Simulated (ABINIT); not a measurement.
Al2O3 (Corundum), 10 atoms in the cell. The typed cell holds 10 atoms: a = 5.130 Å, b = 5.130 Å, c = 5.130 Å, α = 55.29°, β = 55.29°, γ = 55.29°.  The cell isn't the ideal one: atoms moved at random, drawn with an rms of 0.05 Å.

- Program: ABINIT 10.8.3 (patched build)
- Task: single point
- Functional: PBE
- Potentials or basis: JTH PAW PBE v2.0
- Cutoff: 626 eV
- k mesh: 7 × 7 × 7
- Occupations: fermi-dirac, width 0.05 eV
- Spin: no spin polarisation
- Fine-grid cutoff: 1224.51 eV

Potentials or basis: JTH PAW PBE v2.0.

Command:

```console
$ mpirun --bind-to none -np 4 abinit run.abi > log 2>&1
```

Hardware: 4 MPI ranks on Arm Neoverse N1 (shared host).

Estimate the wall time of this run.

It took 6.7 min on 4 MPI ranks on Arm Neoverse N1, on a shared host, peak memory 0.84 GiB a rank. Counts: scf iterations 14, mpi ranks 4, k points 172, bands 30, plane waves 3059.
